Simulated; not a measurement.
A plane-wave DFT run (scalar-relativistic PAW potentials unless the input names others): input and command.

```yaml
crystal:
  lattice:
    - [3.12259896, -0.043171856, 0.043171856]
    - [-0.043171856, 3.146121888, 0.061984]
    - [0.043171856, 0.061984, 3.146121888]
  atoms:
    - { symbol: Mg, position: [-0.0595464356, 0.0384787088, -0.0384787088] }
    - { symbol: Rh, position: [0.5595464356, 0.4615212912, 0.5384787088] }
basis:
  ecutwfc: 420
kpoints:
  mp_grid: { grid: [12, 12, 12] }
hamiltonian:
  xc: pbesol
  hubbard: { sites: [{ species: Rh, l: d, u_eff: -5.0 }] }
scf:
  occupations: { method: gaussian, width: 0.1 }
  max_iter: 50
output:
  forces: true
  eigenvalues: true
  stress: true
```

```bash
dft run input.yaml --threads 1 --pin off --max-ram 1331MiB --backend cpu --events-out ev --progress --plain --runs-dir out
```

Abridged log:
```
Mg: projections on atomic orbitals take those of the free atom [He] 2s2 2p6 3s2, of charge +0.00 (hamiltonian.pseudopotentials.projection_atoms); the dataset's partial waves leave at most 2.0e-8 of an orbital's norm unspanned inside its sphere
Rh: projections on atomic orbitals take those of the free atom [Ar 3d10] 4s2 4p6 4d8 5s1, of charge +0.00 (hamiltonian.pseudopotentials.projection_atoms); the dataset's partial waves leave at most 8.9e-6 of an orbital's norm unspanned inside its sphere
Pseudopotentials: kind: paw
Pseudopotential: Mg, paw, valence charge 10, recommended cutoff 420 eV (normal)
Pseudopotential: Rh, paw, valence charge 17, recommended cutoff 420 eV (normal)
Functional definition: PBEsol
Crystal: 2 atoms, lattice volume = 30.884 Å³
Basis set: ecut = 420 eV, 611 PW (Γ), exchange–correlation on 48×48×48 points (8 copies of the dense FFT grid, shifted against one another)
Bands: 18, of which v1, the nominal top of the filled ones, is band 14 counted from 1 (13 counted from 0)
Symmetry: 2 space group operations
Space group: Cm (ITA 8), of the structure as read, at distance tolerance 3.1e-5 Å
k-points: 476 of 1728 (time reversal used)
Initial density: superposition of atomic densities (chi_scale 0.1, normalization cell, long waves kept (reshape's long-wave potential 0.00 eV rms))
Initial wavefunctions: pseudopotential atomic-orbital guess
Functional: x = pbesol(κ = 0.804, μ = 0.12345679), c = pbesol(β = 0.046)
SCF iter   1: F=—  HF=-8256.785684 eV  |F-HF|=—  |Δ(HF+E_count)|=         —  Δρ=2.02e-1  dr2=1.66e1  ethr=3.10e-3  ⟨swp⟩=5.0  Hψ=42227  notcnv=0
SCF iter   2: F=—  HF=-8253.638883 eV  |F-HF|=—  |Δ(HF+E_count)|=    3.15e0  Δρ=4.30e-2  dr2=3.84e-1  ethr=3.10e-3  ⟨swp⟩=3.0  Hψ=21944  notcnv=0  defer=36
SCF iter   3: F=—  HF=-8253.482920 eV  |F-HF|=—  |Δ(HF+E_count)|=   1.56e-1  Δρ=1.85e-2  dr2=5.43e-2  ethr=1.42e-3  ⟨swp⟩=3.0  Hψ=19233  notcnv=0  defer=85
SCF iter   4: F=—  HF=-8253.459505 eV  |F-HF|=—  |Δ(HF+E_count)|=   2.34e-2  Δρ=7.95e-3  dr2=1.12e-2  ethr=2.01e-4  ⟨swp⟩=2.0  Hψ=17302  notcnv=0  defer=85
SCF iter   5: F=—  HF=-8253.457137 eV  |F-HF|=—  |Δ(HF+E_count)|=   2.37e-3  Δρ=4.22e-3  dr2=1.66e-3  ethr=4.15e-5  ⟨swp⟩=2.5  Hψ=13952  notcnv=0  defer=85
SCF iter   6: F=—  HF=-8253.456587 eV  |F-HF|=—  |Δ(HF+E_count)|=   5.50e-4  Δρ=9.64e-4  dr2=1.34e-4  ethr=6.14e-6  ⟨swp⟩=1.0  Hψ=8707  notcnv=0  defer=85
SCF iter   7: F=—  HF=-8253.456564 eV  |F-HF|=—  |Δ(HF+E_count)|=   2.31e-5  Δρ=2.42e-4  dr2=6.89e-6  ethr=4.96e-7  ⟨swp⟩=2.1  Hψ=13228  notcnv=0  defer=84
SCF iter   8: F=—  HF=-8253.456561 eV  |F-HF|=—  |Δ(HF+E_count)|=   2.70e-6  Δρ=7.66e-5  dr2=7.78e-7  ethr=2.55e-8  ⟨swp⟩=1.0  Hψ=8541  notcnv=0  defer=84
SCF iter   9: F=-8253.456561 eV  HF=-8253.456561 eV  |F-HF|=6.38e-8  |Δ(HF+E_count)|=   1.87e-7  Δρ=2.12e-5  dr2=7.90e-8  ethr=3.70e-10  ⟨swp⟩=5.6  Hψ=37670  notcnv=0
SCF 1 converged in 9 iterations: F = -8253.456561 eV  dr2 = 7.90e-8
SCF converged after 9 iterations
Free energy (F): -8253.456561 eV
Harris-Foulkes:  -8253.456561 eV  (|F-HF|=6.38e-8)
Internal energy: -8253.440030 eV  (E = F + TS)
E sigma→0 (E₀):  -8253.448296 eV
Entropy (-TS):   -0.016531 eV (-8.266 meV/atom)
Fermi energy:    13.922193 eV
--- Forces (eV/Å), atoms counted from 1 ---
  atom   1  Mg     2.50962059    -2.12585723     2.12585723
  atom   2  Rh    -2.50967934     2.12582462    -2.12582462
--- Stress (GPa, compression-positive) ---
        5.744432      -6.416462       6.416462
       -6.416463       9.506192     -10.054381
        6.416463     -10.054381       9.506192
  P = ⅓ Tr σ = 8.2523 GPa (82.523 kbar)
Occupation matrices written to <dir>
```

**Question.** What should be changed?

**Answer.** The fault is an enormous or negative U (hamiltonian.hubbard: not typed → {"sites": [{"species": "Rh", "l": "d", "u_eff": -5.0}]}, the first being the value of the sound run). Setting it back cures it. The run converged all the same, with an energy at zero smearing 1.3 eV/atom below the reference's (the Hamiltonian itself differs), pressure 8.25 GPa, largest force 3.916 eV/Å, no gap on the mesh, so convergence alone doesn't show that an input is right. A reference run from the same start on usual settings converged with pressure 4.23 GPa, largest force 3.501 eV/Å, no gap on the mesh.